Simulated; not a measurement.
Bands of YbP

```
Yb P
1.0
     0.00000    2.77575    2.77575
     2.77575    0.00000    2.77575
     2.77575    2.77575    0.00000
Yb P
1 1
Direct
  0.50000 0.50000 0.50000
  0.00000 0.00000 0.00000
```

Atom numbers follow the list: Yb1, P2.

Conventional cell: a = 5.551 Å, b = 5.551 Å, c = 5.551 Å, α = 90.00°, β = 90.00°, γ = 90.00°. Yb (atom 1) has 6 P at 2.78 Å as nearest neighbours. Around P (atom 2) lie 6 Yb at 2.78 Å.

The cell is COD entry 1539819, as deposited and not checked against the literature; nothing was relaxed.

Semilocal functionals without a Hubbard term describe localised f shells poorly; where the shell is localised, the real material differs.

Spin–orbit coupling is left out, though it moves levels of the heavy atoms by tenths of an eV or more.

Level of theory: DFT, PBE, all-electron LAPW, scalar-relativistic.

Numerical set-up: a Γ-centred 13×13×13 k mesh, Fermi–Dirac smearing of 0.03 eV, basis error target 0.25 meV/atom, no spin polarisation.

Points in fractions of the reciprocal vectors of this cell: Γ (0, 0, 0), X (0.5, 0, 0.5), U (0.625, 0.25, 0.625), K (0.375, 0.375, 0.75), L (0.5, 0.5, 0.5), W (0.5, 0.25, 0.75). The path joins them by straight lines in the order Γ–X–U–K–Γ–L–W–X; legs that retrace an earlier one aren't tabulated. Energies are in eV from the Fermi level.

Question: List the levels at Γ between -14 and 3.5 eV.

Answer: -10.33, -0.78 (×3), -0.37, -0.32 (×3), 1.47 (×3), 2.84 (×3).

Question: List the levels at K between -14 and 3.5 eV.

Answer: -8.71, -2.31, -2.05, -1.06, -0.41, -0.40, -0.38 (×2), -0.35, -0.29, -0.06, 2.57.

Question: List the levels at L between -14 and 3.5 eV.

Answer: -8.41, -4.09, -1.32 (×2), -0.43, -0.41 (×2), -0.38 (×2), -0.32, -0.29.

Question: What is the band gap?

Answer: none: with an odd electron count and no spin polarisation the bands can't all be full, a metal in this set-up (spin order or a larger cell could open a gap).

Time and hardware: the run behind this (2 atoms in its input) took 60 s on one thread (processor not recorded). Command: `dft run input.yaml --threads 1 --pin off --max-ram 3072MiB --backend cpu --events-out ev --progress --plain --runs-dir out`. The program was a development build.
